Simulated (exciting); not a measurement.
# AlRh (Pm-3m) in exciting: equation of state

Aim: energy against volume of AlRh in PBEsol, for its equilibrium volume and stiffness.

All numbers are computed with exciting sodium; they aren't measurements. Logs are shortened: lines on timing, memory, paths and dates and some standing lists are left out, and cuts for length are marked.

## (1) The structure

Symmetry: Pm-3m, No. 221, cubic system. The conventional cell has a = 2.977 Å, b = 2.977 Å, c = 2.977 Å, α = 90.00°, β = 90.00°, γ = 90.00°. Rh (site symmetry m-3m) is surrounded by 8 Al at 2.58 Å. Al (site symmetry m-3m) is surrounded by 8 Rh at 2.58 Å.

The cell comes from a database or a generator and needn't be the stable form of this composition.

## (2) Equation of state, PBEsol, 12.40 Å³/atom (volume scaled by 0.94)

input.xml

```xml
<input>
  <title>AlRh</title>
  <structure speciespath="./" tshift="false">
    <crystal scale="1">
      <basevect>5.511468885486 0.000000000000 0.000000000000</basevect>
      <basevect>0.000000000000 5.511468885486 0.000000000000</basevect>
      <basevect>0.000000000000 0.000000000000 5.511468885486</basevect>
    </crystal>
    <species speciesfile="Rh.xml" rmt="2.3">
      <atom coord="0.500000000000 0.500000000000 0.500000000000"/>
    </species>
    <species speciesfile="Al.xml" rmt="2">
      <atom coord="0.000000000000 0.000000000000 0.000000000000"/>
    </species>
  </structure>
  <groundstate do="fromscratch" ngridk="9 9 9" rgkmax="7.8" gmaxvr="14" lmaxapw="10" lmaxmat="10" lmaxvr="8" xctype="GGA_PBE_SOL" stype="Fermi Dirac" swidth="0.00183747" nempty="14" ValenceRelativity="iora*" epsengy="1e-05" epspot="1e-05" maxscl="60" outputlevel="normal"/>
</input>
```

Potentials or basis: all-electron LAPW+lo, shipped species files, valence relativity iora*.

Command:

```
$ OMP_NUM_THREADS=1 exciting_smp
```

INFO.OUT:

```text
================================================================================
EXCITING SODIUM started
[... 10 lines left out ...]

 Lattice vectors (cartesian) :
      5.5114688855      0.0000000000      0.0000000000
      0.0000000000      5.5114688855      0.0000000000
      0.0000000000      0.0000000000      5.5114688855

 Reciprocal lattice vectors (cartesian) :
      1.1400200995      0.0000000000      0.0000000000
      0.0000000000      1.1400200995      0.0000000000
      0.0000000000      0.0000000000      1.1400200995

 Unit cell volume                           :     167.4179731994
 Brillouin zone volume                      :       1.4816223653

 Species :    1 (Rh)
     parameters loaded from                 :    Rh.xml
     name                                   :    rhodium
     nuclear charge                         :     -45.00000000
     electronic charge                      :      45.00000000
     atomic mass                            :  187585.25100000
     muffin-tin radius                      :       2.30000000
     # of radial points in muffin-tin       :     400

     atomic positions (lattice) :
       1 :   0.50000000  0.50000000  0.50000000

 Species :    2 (Al)
     parameters loaded from                 :    Al.xml
     name                                   :    aluminium
     nuclear charge                         :     -13.00000000
     electronic charge                      :      13.00000000
     atomic mass                            :   49184.33493000
     muffin-tin radius                      :       2.00000000
     # of radial points in muffin-tin       :     300

     atomic positions (lattice) :
       1 :   0.00000000  0.00000000  0.00000000

 Total number of atoms per unit cell        :       2

 Spin treatment                             :    spin-unpolarised

 Number of Bravais lattice symmetries       :      48
 Number of crystal symmetries               :      48

 k-point grid                               :       9    9    9
 Total number of k-points                   :      35
 k-point set is reduced with crystal symmetries

 R^MT_min * |G+k|_max (rgkmax)              :       7.80000000
 Species with R^MT_min                      :       2 (Al)
 Maximum |G+k| for APW functions            :       3.90000000
 Maximum |G| for potential and density      :      14.00000000

 G-vector grid sizes                        :      25    25    25
 Total number of G-vectors                  :    7809

 Maximum angular momentum used for
     APW functions                          :      10
     computing H and O matrix elements      :      10
     potential and density                  :       8
     inner part of muffin-tin               :       2

 Total nuclear charge                       :     -58.00000000
 Total electronic charge                    :      58.00000000
 Total core charge                          :      32.00000000
 Total valence charge                       :      26.00000000

 Number of empty states                     :      14
 Total number of valence states             :      28

 Maximum Hamiltonian size                   :     195
 Maximum number of plane-waves              :     175
 Total number of local-orbitals             :      20

 Exchange-correlation type                  :      22
     PBEsol, Phys. Rev. Lett. 100, 136406 (2008)
     Generalised gradient approximation (GGA)

[... 20 lines left out ...]
+ SCF iteration number :    1                                                  +
++++++++++++++++++++++++++++++++++++++++++++++++++++++++++++++++++++++++++++++++
 Total energy                               :     -5011.14528374
 _______________________________________________________________
 Fermi energy                               :         0.48989606
 Kinetic energy                             :      5236.48891053
 Coulomb energy                             :    -10093.14206878
 Exchange energy                            :      -151.17457299
 Correlation energy                         :        -3.31755249

 DOS at Fermi energy (states/Ha/cell)       :        16.88539361

 Electron charges :
     core                                   :        32.00000000
     core leakage                           :         0.00144861
     valence                                :        26.00000000
     interstitial                           :         3.85052305
     charge in muffin-tin spheres :
                  atom     1    Rh          :        43.05073693
                  atom     2    Al          :        11.09874002
     total charge in muffin-tins            :        54.14947695
     total charge                           :        58.00000000

++++++++++++++++++++++++++++++++++++++++++++++++++++++++++++++++++++++++++++++++
+ SCF iteration number :    2                                                  +
++++++++++++++++++++++++++++++++++++++++++++++++++++++++++++++++++++++++++++++++
 Total energy                               :     -5024.45805652
 _______________________________________________________________
 Fermi energy                               :         0.45646910
 Kinetic energy                             :      5228.67855058
 Coulomb energy                             :    -10098.27206796
 Exchange energy                            :      -151.54491814
 Correlation energy                         :        -3.31962100

 DOS at Fermi energy (states/Ha/cell)       :         6.00098484

 Electron charges :
     core                                   :        32.00000000
     core leakage                           :         0.00144155
     valence                                :        26.00000000
     interstitial                           :         3.57495605
     charge in muffin-tin spheres :
                  atom     1    Rh          :        43.43198084
                  atom     2    Al          :        10.99306311
     total charge in muffin-tins            :        54.42504395
     total charge                           :        58.00000000

 RMS change in effective potential (target) :  0.808703E-01  ( 0.100000E-04)
 Absolute change in total energy   (target) :   13.3128      ( 0.100000E-04)
 Charge distance                   (target) :  0.144207E-01  ( 0.100000E-04)

++++++++++++++++++++++++++++++++++++++++++++++++++++++++++++++++++++++++++++++++
+ SCF iteration number :    3                                                  +
++++++++++++++++++++++++++++++++++++++++++++++++++++++++++++++++++++++++++++++++
 Total energy                               :     -5024.97381375
 _______________________________________________________________
 Fermi energy                               :         0.45439245
 Kinetic energy                             :      5228.31302147
 Coulomb energy                             :    -10098.40704685
 Exchange energy                            :      -151.56004941
 Correlation energy                         :        -3.31973896

 DOS at Fermi energy (states/Ha/cell)       :         6.03863822

 Electron charges :
     core                                   :        32.00000000
     core leakage                           :         0.00143277
     valence                                :        26.00000000
     interstitial                           :         3.56482196
     charge in muffin-tin spheres :
                  atom     1    Rh          :        43.44097207
                  atom     2    Al          :        10.99420597
     total charge in muffin-tins            :        54.43517804
     total charge                           :        58.00000000
[... 296 lines left out ...]
 DOS at Fermi energy (states/Ha/cell)       :         6.18197413

 Electron charges :
     core                                   :        32.00000000
     core leakage                           :         0.00139853
     valence                                :        26.00000000
     interstitial                           :         3.56072183
     charge in muffin-tin spheres :
                  atom     1    Rh          :        43.42656696
                  atom     2    Al          :        11.01271121
     total charge in muffin-tins            :        54.43927817
     total charge                           :        58.00000000

 RMS change in effective potential (target) :  0.143901E-07  ( 0.100000E-04)
 Absolute change in total energy   (target) :  0.812258E-05  ( 0.100000E-04)
 Charge distance                   (target) :  0.856039E-08  ( 0.100000E-04)

++++++++++++++++++++++++++++++++++++++++++++++++++++++++++++++++++++++++++++++++
+ SCF iteration number :   15                                                  +
++++++++++++++++++++++++++++++++++++++++++++++++++++++++++++++++++++++++++++++++
 Total energy                               :     -5025.33564880
 _______________________________________________________________
 Fermi energy                               :         0.44945209
 Kinetic energy                             :      5227.84733398
 Coulomb energy                             :    -10098.29777469
 Exchange energy                            :      -151.56536991
 Correlation energy                         :        -3.31983817

 DOS at Fermi energy (states/Ha/cell)       :         6.18197289

 Electron charges :
     core                                   :        32.00000000
     core leakage                           :         0.00139853
     valence                                :        26.00000000
     interstitial                           :         3.56072181
     charge in muffin-tin spheres :
                  atom     1    Rh          :        43.42656700
                  atom     2    Al          :        11.01271119
     total charge in muffin-tins            :        54.43927819
     total charge                           :        58.00000000

 RMS change in effective potential (target) :  0.199889E-08  ( 0.100000E-04)
 Absolute change in total energy   (target) :  0.929431E-06  ( 0.100000E-04)
 Charge distance                   (target) :  0.179757E-08  ( 0.100000E-04)

++++++++++++++++++++++++++++++++++++++++++++++++++++++++++++++++++++++++++++++++
| Convergency criteria checked for the last 2 iterations                       +
| Convergence targets achieved. Performing final SCF iteration                 +
++++++++++++++++++++++++++++++++++++++++++++++++++++++++++++++++++++++++++++++++
 Total energy                               :     -5025.33564870
 _______________________________________________________________
 Fermi energy                               :         0.44945209
 Kinetic energy                             :      5227.84733405
 Coulomb energy                             :    -10098.29777467
 Exchange energy                            :      -151.56536991
 Correlation energy                         :        -3.31983817

 DOS at Fermi energy (states/Ha/cell)       :         6.18197303

 Electron charges :
     core                                   :        32.00000000
     core leakage                           :         0.00139853
     valence                                :        26.00000000
     interstitial                           :         3.56072181
     charge in muffin-tin spheres :
                  atom     1    Rh          :        43.42656699
                  atom     2    Al          :        11.01271120
     total charge in muffin-tins            :        54.43927819
     total charge                           :        58.00000000

++++++++++++++++++++++++++++++++++++++++++++++++++++++++++++++++++++++++++++++++
[... 12 lines left out ...]
| EXCITING SODIUM stopped                                                      =
================================================================================
```

Run time: 35 s. Hardware: 1 thread of Intel Xeon Platinum 8488C (Sapphire Rapids), shared host; peak memory 0.13 GiB.

Results:

```yaml
Free_energy: -136746.3514 eV
Band_gap_on_the_k_mesh: none (metal or under the smearing width)
All_electrons_inside_the_program's_atomic_spheres: Rh 43.43; Al 11.01 (radii Rh 2.3, Al 2.0 bohr)
```

Caveat: the log's total energy holds no entropy term; the free energy is that total less TS from the occupations.

## (3) Equation of state, PBEsol, 12.67 Å³/atom (volume scaled by 0.96)

input.xml: that of step 2 with these lines changed.

```diff
@@ -4,5 +4,5 @@
     <crystal scale="1">
-      <basevect>5.511468885486 0.000000000000 0.000000000000</basevect>
-      <basevect>0.000000000000 5.511468885486 0.000000000000</basevect>
-      <basevect>0.000000000000 0.000000000000 5.511468885486</basevect>
+      <basevect>5.550283325482 0.000000000000 0.000000000000</basevect>
+      <basevect>0.000000000000 5.550283325482 0.000000000000</basevect>
+      <basevect>0.000000000000 0.000000000000 5.550283325482</basevect>
     </crystal>
```

Potentials or basis: all-electron LAPW+lo, shipped species files, valence relativity iora*.

Command:

```
$ OMP_NUM_THREADS=1 exciting_smp
```

Wall time 39 s (1 thread of Intel Xeon Platinum 8488C (Sapphire Rapids), shared host); peak memory 0.13 GiB.

The run converged. Its results:

| Item | Value |
| --- | --- |
| Free energy | -136746.3873 eV |
| Band gap on the k mesh | none (metal or under the smearing width) |
| All electrons inside the program's atomic spheres | Rh 43.40; Al 10.99 (radii Rh 2.3, Al 2.0 bohr) |

Caveat: the log's total energy holds no entropy term; the free energy is that total less TS from the occupations.

## (4) Equation of state, PBEsol, 12.93 Å³/atom (volume scaled by 0.98)

input.xml: that of step 3 with these lines changed.

```diff
@@ -4,5 +4,5 @@
     <crystal scale="1">
-      <basevect>5.550283325482 0.000000000000 0.000000000000</basevect>
-      <basevect>0.000000000000 5.550283325482 0.000000000000</basevect>
-      <basevect>0.000000000000 0.000000000000 5.550283325482</basevect>
+      <basevect>5.588562351076 0.000000000000 0.000000000000</basevect>
+      <basevect>0.000000000000 5.588562351076 0.000000000000</basevect>
+      <basevect>0.000000000000 0.000000000000 5.588562351076</basevect>
     </crystal>
```

Command:

```
$ OMP_NUM_THREADS=1 exciting_smp
```

Run time: 35 s. Hardware: 1 thread of Intel Xeon Platinum 8488C (Sapphire Rapids), shared host; peak memory 0.13 GiB.

It converged, with:

* Free energy: -136746.4067 eV
* Band gap on the k mesh: none (metal or under the smearing width)
* All electrons inside the program's atomic spheres: Rh 43.37; Al 10.97 (radii Rh 2.3, Al 2.0 bohr)

Caveat: the log's total energy holds no entropy term; the free energy is that total less TS from the occupations.

[end of part 1 of 2]
